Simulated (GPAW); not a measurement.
# BeSe (F-43m) in GPAW: notebook

Aim: see how the results for BeSe move with the level of theory and the settings. Levels: revPBE+D3(BJ)+ATM, revPBE+D4, PBE. Tasks: relaxation of cell and atoms, single point.

All numbers are computed with GPAW 26.7.0; they aren't measurements. Logs are shortened: lines on timing, memory, paths and dates and some standing lists are left out, and cuts for length are marked. The log counts tension as positive stress, the text compression.

## Step 1: The structure

The structure is cubic, space group F-43m (No. 216). Conventional cell: a = 5.070 Å, b = 5.070 Å, c = 5.070 Å, α = 90.00°, β = 90.00°, γ = 90.00°. Se (site symmetry -43m) has 4 Be at 2.20 Å as nearest neighbours. Around Be (site symmetry -43m) lie 4 Se at 2.20 Å.

## Step 2: Relaxation of cell and atoms, revPBE+D3(BJ)+ATM

run.py reads:

```python
from ase import Atoms
from ase.calculators.mixing import SumCalculator
from ase.filters import FrechetCellFilter
from ase.io import write
from ase.optimize import BFGS
from dftd3.ase import DFTD3
from gpaw import GPAW, PW

atoms = Atoms(['Se', 'Be'],
              cell=[[0.0, 2.535, 2.535],
                    [2.535, 0.0, 2.535],
                    [2.535, 2.535, 0.0]],
              scaled_positions=[[0.75, 0.75, 0.75],
                                [0.0, 0.0, 0.0]],
              pbc=True)

calc = GPAW(mode=PW(800),
            xc='revPBE',
            kpts={'size': (9, 9, 9), 'gamma': True},
            occupations={'name': 'fermi-dirac', 'width': 0.05},
            nbands=11,
            convergence={'density': 1e-05, 'forces': 0.0001},
            maxiter=150,
            txt='gpaw.txt')
atoms.calc = SumCalculator([calc, DFTD3(damping='d3bj', params_tweaks=dict(method='revpbe', atm=True))])
opt = BFGS(FrechetCellFilter(atoms), trajectory='relax.traj', logfile='-')
done = opt.run(fmax=0.02, steps=60)
calc.write('gs.gpw')
write('result.traj', atoms)
print('Converged:', done)
print('Cell:', atoms.cell.cellpar().round(4))
print('Volume:', round(atoms.get_volume(), 4))
print(atoms.get_scaled_positions().round(5))
```

Potentials or basis: the program's PAW data sets (release 1.2.1) made for this functional, pw.

Launch:

```console
> OMP_NUM_THREADS=1 python run.py
```

gpaw.txt:

```text
__  _  _
 | _ |_)|_||  |
 |__||  | ||/\| - 26.7.0

Input parameters:
  mode=PW(ecut=800.0),
  convergence={'density': 1e-05, 'forces': 0.0001},
  kpts=MonkhorstPack(size=(9, 9, 9), gamma=True),
  maxiter=150,
  nbands=11,
  occupations=Occupations(name='fermi-dirac', width=0.05),
  xc=XC(name='revPBE')

Diagonalizing LCAO Hamiltonian
Converting LCAO to pw mode

                   Se

       Be

Atoms  # Å, Bohr magnetons
|   | symbol |        x |        y |        z |    initial magnetic moments |
|---|--------|----------|----------|----------|-----------------------------|
| 0 |     Se | 3.802500 | 3.802500 | 3.802500 | ( 0.0000,  0.0000,  0.0000) |
| 1 |     Be | 0.000000 | 0.000000 | 0.000000 | ( 0.0000,  0.0000,  0.0000) |

Unit cell  # Å
| periodic |        x |        y |        z |  lengths |    angles |
|----------|----------|----------|----------|----------|-----------|
|      yes | 0.000000 | 2.535000 | 2.535000 | 3.585031 | 60.000000 |
|      yes | 2.535000 | 0.000000 | 2.535000 | 3.585031 | 60.000000 |
|      yes | 2.535000 | 2.535000 | 0.000000 | 3.585031 | 60.000000 |

Number of symmetries: 24
Symmetry operations  # r_c * U_cc + t_c -> r_c
|    | kind |            matrix            |
|----|------|------------------------------|
|  0 |  E   |  1, 0, 0,  0, 1, 0,  0, 0, 1 |
|  1 |  σ   |  1, 0, 0,  0, 0, 1,  0, 1, 0 |
|  2 |  σ   |  1, 0,-1,  0, 1,-1,  0, 0,-1 |
|  3 |  C3  |  1, 0,-1,  0, 0,-1,  0, 1,-1 |
|  4 |  C3  |  1,-1, 0,  0,-1, 1,  0,-1, 0 |
|  5 |  σ   |  1,-1, 0,  0,-1, 0,  0,-1, 1 |
|  6 |  σ   |  0, 1, 0,  1, 0, 0,  0, 0, 1 |
|  7 |  C3  |  0, 1, 0,  0, 0, 1,  1, 0, 0 |
|  8 |  C2  |  0, 1,-1,  1, 0,-1,  0, 0,-1 |
|  9 |  S4  |  0, 1,-1,  0, 0,-1,  1, 0,-1 |
| 10 |  C3  |  0, 0, 1,  1, 0, 0,  0, 1, 0 |
| 11 |  σ   |  0, 0, 1,  0, 1, 0,  1, 0, 0 |
| 12 |  S4  |  0, 0,-1,  1, 0,-1,  0, 1,-1 |
| 13 |  C3  |  0, 0,-1,  0, 1,-1,  1, 0,-1 |
| 14 |  S4  |  0,-1, 1,  1,-1, 0,  0,-1, 0 |
| 15 |  C2  |  0,-1, 1,  0,-1, 0,  1,-1, 0 |
| 16 |  C3  |  0,-1, 0,  1,-1, 0,  0,-1, 1 |
| 17 |  S4  |  0,-1, 0,  0,-1, 1,  1,-1, 0 |
| 18 |  S4  | -1, 1, 0, -1, 0, 1, -1, 0, 0 |
| 19 |  C3  | -1, 1, 0, -1, 0, 0, -1, 0, 1 |
| 20 |  C3  | -1, 0, 1, -1, 1, 0, -1, 0, 0 |
| 21 |  S4  | -1, 0, 1, -1, 0, 0, -1, 1, 0 |
| 22 |  σ   | -1, 0, 0, -1, 1, 0, -1, 0, 1 |
| 23 |  C2  | -1, 0, 0, -1, 0, 1, -1, 1, 0 |
[... 162 lines left out ...]
Fermi level: 6.864
Eigenvalues  # (at kpt = [0.000, 0.000, 0.000])
| band index |      eig [eV] | occ [0-2] |
|------------|---------------|-----------|
|          0 |        -8.606 |     2.000 |
|          1 |         5.466 |     2.000 |
|          2 |         5.466 |     2.000 |
|          3 |         5.466 |     2.000 |
|          4 |        10.265 |     0.000 |
|          5 |        10.514 |     0.000 |
|          6 |        10.514 |     0.000 |
|          7 |        10.514 |     0.000 |
|          8 |        17.895 |     0.000 |
|          9 |        18.153 |     0.000 |
|         10 |        18.153 |     0.000 |

Gap: 2.679 eV
Transition (v -> c):
  (s=0, k=0, n=3, [0.00, 0.00, 0.00]) -> (s=0, k=30, n=4, [0.44, 0.44, 0.00])
Direct/indirect transitions are different
Direct gap: 4.800 eV
Transition at: (s=0, k=0, n=3, [0.00, 0.00, 0.00])

Stress tensor  # eV/Ang^3
|         x |         y |         z |
|-----------|-----------|-----------|
| -0.047963 |  0.000000 | -0.000000 |
|  0.000000 | -0.047963 |  0.000000 |
| -0.000000 |  0.000000 | -0.047963 |

Forces  # eV/Ang
|       x |        y |        z |
|---------|----------|----------|
| 0.00000 |  0.00000 | -0.00000 |  # Se   0
| 0.00000 | -0.00000 |  0.00000 |  # Be   1

Interpolating wave functions to new cell

                   Se

       Be

Atoms  # Å, Bohr magnetons
|   | symbol |         x |        y |        z |    initial magnetic moments |
|---|--------|-----------|----------|----------|-----------------------------|
| 0 |     Se |  3.805729 | 3.805729 | 3.805729 | ( 0.0000,  0.0000,  0.0000) |
| 1 |     Be | -0.000000 | 0.000000 | 0.000000 | ( 0.0000,  0.0000,  0.0000) |

Unit cell  # Å
| periodic |         x |        y |        z |  lengths |    angles |
|----------|-----------|----------|----------|----------|-----------|
|      yes | -0.000000 | 2.537153 | 2.537153 | 3.588076 | 60.000000 |
|      yes |  2.537153 | 0.000000 | 2.537153 | 3.588076 | 60.000000 |
|      yes |  2.537153 | 2.537153 | 0.000000 | 3.588076 | 60.000000 |

Number of symmetries: 24
Symmetry operations  # r_c * U_cc + t_c -> r_c
|    | kind |            matrix            |
|----|------|------------------------------|
|  0 |  E   |  1, 0, 0,  0, 1, 0,  0, 0, 1 |
|  1 |  σ   |  1, 0, 0,  0, 0, 1,  0, 1, 0 |
|  2 |  σ   |  1, 0,-1,  0, 1,-1,  0, 0,-1 |
|  3 |  C3  |  1, 0,-1,  0, 0,-1,  0, 1,-1 |
|  4 |  C3  |  1,-1, 0,  0,-1, 1,  0,-1, 0 |
|  5 |  σ   |  1,-1, 0,  0,-1, 0,  0,-1, 1 |
|  6 |  σ   |  0, 1, 0,  1, 0, 0,  0, 0, 1 |
|  7 |  C3  |  0, 1, 0,  0, 0, 1,  1, 0, 0 |
|  8 |  C2  |  0, 1,-1,  1, 0,-1,  0, 0,-1 |
|  9 |  S4  |  0, 1,-1,  0, 0,-1,  1, 0,-1 |
| 10 |  C3  |  0, 0, 1,  1, 0, 0,  0, 1, 0 |
| 11 |  σ   |  0, 0, 1,  0, 1, 0,  1, 0, 0 |
| 12 |  S4  |  0, 0,-1,  1, 0,-1,  0, 1,-1 |
| 13 |  C3  |  0, 0,-1,  0, 1,-1,  1, 0,-1 |
| 14 |  S4  |  0,-1, 1,  1,-1, 0,  0,-1, 0 |
| 15 |  C2  |  0,-1, 1,  0,-1, 0,  1,-1, 0 |
| 16 |  C3  |  0,-1, 0,  1,-1, 0,  0,-1, 1 |
| 17 |  S4  |  0,-1, 0,  0,-1, 1,  1,-1, 0 |
| 18 |  S4  | -1, 1, 0, -1, 0, 1, -1, 0, 0 |
| 19 |  C3  | -1, 1, 0, -1, 0, 0, -1, 0, 1 |
| 20 |  C3  | -1, 0, 1, -1, 1, 0, -1, 0, 0 |
| 21 |  S4  | -1, 0, 1, -1, 0, 0, -1, 1, 0 |
| 22 |  σ   | -1, 0, 0, -1, 1, 0, -1, 0, 1 |
| 23 |  C2  | -1, 0, 0, -1, 0, 1, -1, 1, 0 |
[... 160 lines left out ...]
Fermi level: 6.771
Eigenvalues  # (at kpt = [0.000, 0.000, 0.000])
| band index |      eig [eV] | occ [0-2] |
|------------|---------------|-----------|
|          0 |        -8.618 |     2.000 |
|          1 |         5.437 |     2.000 |
|          2 |         5.437 |     2.000 |
|          3 |         5.437 |     2.000 |
|          4 |        10.217 |     0.000 |
|          5 |        10.486 |     0.000 |
|          6 |        10.486 |     0.000 |
|          7 |        10.486 |     0.000 |
|          8 |        17.852 |     0.000 |
|          9 |        18.116 |     0.000 |
|         10 |        18.116 |     0.000 |

Gap: 2.685 eV
Transition (v -> c):
  (s=0, k=0, n=3, [0.00, 0.00, 0.00]) -> (s=0, k=30, n=4, [0.44, 0.44, 0.00])
Direct/indirect transitions are different
Direct gap: 4.780 eV
Transition at: (s=0, k=0, n=3, [0.00, 0.00, 0.00])

Stress tensor  # eV/Ang^3
|         x |         y |         z |
|-----------|-----------|-----------|
| -0.046375 |  0.000000 |  0.000000 |
|  0.000000 | -0.046375 |  0.000000 |
|  0.000000 |  0.000000 | -0.046375 |

Forces  # eV/Ang
|       x |       y |       z |
|---------|---------|---------|
| 0.00000 | 0.00000 | 0.00000 |  # Se   0
| 0.00000 | 0.00000 | 0.00000 |  # Be   1

Interpolating wave functions to new cell

                   Se

       Be

Atoms  # Å, Bohr magnetons
|   | symbol |         x |        y |        z |    initial magnetic moments |
|---|--------|-----------|----------|----------|-----------------------------|
| 0 |     Se |  3.819457 | 3.819457 | 3.819457 | ( 0.0000,  0.0000,  0.0000) |
| 1 |     Be | -0.000000 | 0.000000 | 0.000000 | ( 0.0000,  0.0000,  0.0000) |

Unit cell  # Å
| periodic |         x |         y |         z |  lengths |    angles |
|----------|-----------|-----------|-----------|----------|-----------|
|      yes | -0.000000 |  2.546305 |  2.546305 | 3.601019 | 60.000000 |
|      yes |  2.546305 | -0.000000 |  2.546305 | 3.601019 | 60.000000 |
|      yes |  2.546305 |  2.546305 | -0.000000 | 3.601019 | 60.000000 |

Number of symmetries: 24
Symmetry operations  # r_c * U_cc + t_c -> r_c
|    | kind |            matrix            |
|----|------|------------------------------|
|  0 |  E   |  1, 0, 0,  0, 1, 0,  0, 0, 1 |
|  1 |  σ   |  1, 0, 0,  0, 0, 1,  0, 1, 0 |
|  2 |  σ   |  1, 0,-1,  0, 1,-1,  0, 0,-1 |
|  3 |  C3  |  1, 0,-1,  0, 0,-1,  0, 1,-1 |
|  4 |  C3  |  1,-1, 0,  0,-1, 1,  0,-1, 0 |
|  5 |  σ   |  1,-1, 0,  0,-1, 0,  0,-1, 1 |
|  6 |  σ   |  0, 1, 0,  1, 0, 0,  0, 0, 1 |
|  7 |  C3  |  0, 1, 0,  0, 0, 1,  1, 0, 0 |
|  8 |  C2  |  0, 1,-1,  1, 0,-1,  0, 0,-1 |
|  9 |  S4  |  0, 1,-1,  0, 0,-1,  1, 0,-1 |
| 10 |  C3  |  0, 0, 1,  1, 0, 0,  0, 1, 0 |
| 11 |  σ   |  0, 0, 1,  0, 1, 0,  1, 0, 0 |
| 12 |  S4  |  0, 0,-1,  1, 0,-1,  0, 1,-1 |
| 13 |  C3  |  0, 0,-1,  0, 1,-1,  1, 0,-1 |
| 14 |  S4  |  0,-1, 1,  1,-1, 0,  0,-1, 0 |
| 15 |  C2  |  0,-1, 1,  0,-1, 0,  1,-1, 0 |
| 16 |  C3  |  0,-1, 0,  1,-1, 0,  0,-1, 1 |
| 17 |  S4  |  0,-1, 0,  0,-1, 1,  1,-1, 0 |
| 18 |  S4  | -1, 1, 0, -1, 0, 1, -1, 0, 0 |
| 19 |  C3  | -1, 1, 0, -1, 0, 0, -1, 0, 1 |
| 20 |  C3  | -1, 0, 1, -1, 1, 0, -1, 0, 0 |
| 21 |  S4  | -1, 0, 1, -1, 0, 0, -1, 1, 0 |
| 22 |  σ   | -1, 0, 0, -1, 1, 0, -1, 0, 1 |
| 23 |  C2  | -1, 0, 0, -1, 0, 1, -1, 1, 0 |
[... 161 lines left out ...]
Fermi level: 6.633
Eigenvalues  # (at kpt = [0.000, 0.000, 0.000])
| band index |      eig [eV] | occ [0-2] |
|------------|---------------|-----------|
|          0 |        -8.667 |     2.000 |
|          1 |         5.313 |     2.000 |
|          2 |         5.313 |     2.000 |
|          3 |         5.313 |     2.000 |
|          4 |        10.011 |     0.000 |
|          5 |        10.365 |     0.000 |
|          6 |        10.365 |     0.000 |
|          7 |        10.365 |     0.000 |
|          8 |        17.671 |     0.000 |
|          9 |        17.960 |     0.000 |
|         10 |        17.960 |     0.000 |

Gap: 2.711 eV
Transition (v -> c):
  (s=0, k=0, n=3, [0.00, 0.00, 0.00]) -> (s=0, k=30, n=4, [0.44, 0.44, 0.00])
Direct/indirect transitions are different
Direct gap: 4.698 eV
Transition at: (s=0, k=0, n=3, [0.00, 0.00, 0.00])

Stress tensor  # eV/Ang^3
|         x |         y |         z |
|-----------|-----------|-----------|
| -0.039794 |  0.000000 |  0.000000 |
|  0.000000 | -0.039794 |  0.000000 |
|  0.000000 |  0.000000 | -0.039794 |

Forces  # eV/Ang
|       x |        y |       z |
|---------|----------|---------|
| 0.00000 | -0.00000 | 0.00000 |  # Se   0
| 0.00000 |  0.00000 | 0.00000 |  # Be   1

# Writing to gs.gpw (mode='')
```

Wall time 27 s (1 thread of Arm Neoverse V2, shared host); peak memory 0.18 GiB.

Results:

```
Free energy                            : -9.4294 eV
Relaxed volume                         : 16.51 Å³/atom
Relaxed cell                           : a = 3.601 Å, b = 3.601 Å, c = 3.601 Å, α = 60.00°, β = 60.00°, γ = 60.00°
Space group after relaxing (to 0.05 Å) : F-43m (No. 216)
Energy gained by relaxing              : 0.8 meV/atom
Ionic steps                            : 3
Pressure after relaxing                : 0.0 GPa
Band gap on the k mesh                 : 2.71 eV, indirect (least direct gap 4.70 eV)
Dispersion energy per atom             : -0.624 eV
```

Step by step:
```csv
step,energy change (eV),largest force (eV/Å),pressure (GPa),volume (Å³)
1,0.0000,0.0000,1.17,32.58
2,-0.0006,0.0000,0.94,32.66
3,-0.0016,0.0000,0.01,33.02
```

Final structure:
```xyz
2
Lattice="0.0000 2.5463 2.5463 2.5463 0.0000 2.5463 2.5463 2.5463 0.0000" Properties=species:S:1:pos:R:3 pbc="T T T"
Se    3.8195    3.8195    3.8195
Be    0.0000    0.0000    0.0000
```

Levels at points of the mesh, in eV from the valence-band top:
| k point | band 2 | band 3 | band 4 | band 5 | band 6 | band 7 |
| --- | --- | --- | --- | --- | --- | --- |
| (0.00, 0.00, 0.00) | 0.00 | 0.00 | 0.00 | 4.70 | 5.05 | 5.05 |

Caveat: the real-space grid changes only in steps as the cell moves; an odd mesh through Γ misses points on the zone boundary, where band edges often lie.

## Step 3: Relaxation of cell and atoms, revPBE+D4

run.py: that of step 2 with these lines changed.

```diff
@@ -5,3 +5,3 @@
 from ase.optimize import BFGS
-from dftd3.ase import DFTD3
+from dftd4.ase import DFTD4
 from gpaw import GPAW, PW
@@ -24,3 +24,3 @@
             txt='gpaw.txt')
-atoms.calc = SumCalculator([calc, DFTD3(damping='d3bj', params_tweaks=dict(method='revpbe', atm=True))])
+atoms.calc = SumCalculator([calc, DFTD4(method='revpbe')])
 opt = BFGS(FrechetCellFilter(atoms), trajectory='relax.traj', logfile='-')
```

Potentials or basis: the program's PAW data sets (release 1.2.1) made for this functional, pw.

Launch:

```console
> OMP_NUM_THREADS=1 python run.py
```

It took 53 s on 1 thread of Arm Neoverse V2, shared host; peak memory 0.23 GiB.

It converged, with:

```yaml
Free_energy: -9.2376 eV
Relaxed_volume: 16.71 Å³/atom
Relaxed_cell: a = 3.616 Å, b = 3.616 Å, c = 3.616 Å, α = 60.00°, β = 60.00°, γ = 60.00°
Space_group_after_relaxing_to_0.05_Å: F-43m (No. 216)
Energy_gained_by_relaxing: 3.0 meV/atom
Ionic_steps: 3
Pressure_after_relaxing: 0.0 GPa
Band_gap_on_the_k_mesh: 2.74 eV, indirect (least direct gap 4.61 eV)
Dispersion_energy_per_atom: -0.520 eV
```

The path:
```csv
step,energy change (eV),largest force (eV/Å),pressure (GPa),volume (Å³)
1,0.0000,0.0000,2.27,32.58
2,-0.0021,0.0000,1.83,32.74
3,-0.0060,0.0000,0.04,33.43
```

Final structure:
```
Se Be
1.0
     0.00000    2.55678    2.55678
     2.55678    0.00000    2.55678
     2.55678    2.55678    0.00000
Se Be
1 1
Direct
  0.75000 0.75000 0.75000
  0.00000 0.00000 0.00000
```

Levels at points of the mesh, in eV from the valence-band top:
```
           k point  band 1  band 2  band 3  band 4  band 5  band 6  band 7
(0.00, 0.00, 0.00)  -13.90    0.00    0.00    0.00    4.61    5.06    5.06
```

Caveat: the real-space grid changes only in steps as the cell moves; an odd mesh through Γ misses points on the zone boundary, where band edges often lie.

## Step 4: Single point, PBE

run.py reads:

```python
from ase import Atoms
from ase.dft.bandgap import bandgap
from ase.io import write
from ase.units import GPa
from gpaw import GPAW, PW

atoms = Atoms(['Se', 'Be'],
              cell=[[0.0, 2.535, 2.535],
                    [2.535, 0.0, 2.535],
                    [2.535, 2.535, 0.0]],
              scaled_positions=[[0.75, 0.75, 0.75],
                                [0.0, 0.0, 0.0]],
              pbc=True)

calc = GPAW(mode=PW(650),
            xc='PBE',
            kpts={'size': (7, 7, 7), 'gamma': True},
            occupations={'name': 'fermi-dirac', 'width': 0.05},
            nbands=11,
            maxiter=120,
            txt='gpaw.txt')
atoms.calc = calc
energy = atoms.get_potential_energy()
forces = atoms.get_forces()
stress = atoms.get_stress()
calc.write('gs.gpw')
write('result.traj', atoms)
print(f'Energy: {energy:.6f} eV')
print('Forces (eV/A):')
print(forces.round(4))
print('Stress (GPa):', (stress / GPa).round(3))
print('Fermi level:', round(calc.get_fermi_level(), 4), 'eV')
print(f'Gap: {bandgap(calc)[0]:.4f} eV, direct: {bandgap(calc, direct=True)[0]:.4f} eV')
```

Potentials or basis: GPAW PAW data sets (gpaw-data 1.2.1), pw.

Launch:

```console
> OMP_NUM_THREADS=1 python run.py
```

Run time: 3.1 s. Hardware: 1 thread of AMD EPYC 9B45 (Zen 5), shared host; peak memory 0.14 GiB.

Results (log left out):

- Free energy: -8.7478 eV
- Pressure: 6.0 GPa
- Band gap on the k mesh: 2.66 eV, indirect (least direct gap 4.70 eV)

Levels at points of the mesh, in eV from the valence-band top:
```
           k point  band 2  band 3  band 4  band 5  band 6  band 7
(0.00, 0.00, 0.00)    0.00    0.00    0.00    4.70    5.01    5.01
```

Caveat: the cutoff is short for stress and forces, so pressures can be off by a GPa or more; an odd mesh through Γ misses points on the zone boundary, where band edges often lie.

## Step 5: The runs side by side

| task | level | potentials or basis | cell | k mesh | cutoff (eV) | maxiter | optimizer | fmax | max steps | convergence | gap on the mesh (eV) | pressure (GPa) | relaxed volume (Å³/atom) |
| --- | --- | --- | --- | --- | --- | --- | --- | --- | --- | --- | --- | --- | --- |
| relaxation of cell and atoms | revPBE+D3(BJ)+ATM | the program's PAW data sets (release 1.2.1) made for this functional, pw | relaxed | 9 × 9 × 9 | 800 | 150 | BFGS | 0.02 eV/Å | 60 | density=1e-05 forces=0.0001 | 2.71 | 0.0 | 16.51 |
| relaxation of cell and atoms | revPBE+D4 | the program's PAW data sets (release 1.2.1) made for this functional, pw | relaxed | 9 × 9 × 9 | 800 | 150 | BFGS | 0.02 eV/Å | 60 | density=1e-05 forces=0.0001 | 2.74 | 0.0 | 16.71 |
| single point | PBE | GPAW PAW data sets (gpaw-data 1.2.1), pw | as given | 7 × 7 × 7 | 650 | 120 | - | - | - | default | 2.66 | 6.0 | - |

Alike in all rows: no spin polarisation; smearing fermi-dirac 0.05 eV.

Caveats: an odd mesh through Γ misses points on the zone boundary, where band edges often lie; the real-space grid changes only in steps as the cell moves (some runs); the cutoff is short for stress and forces, so pressures can be off by a GPa or more (some runs).

Total energies depend on the potentials used, so only differences within one code and one set of settings carry meaning.
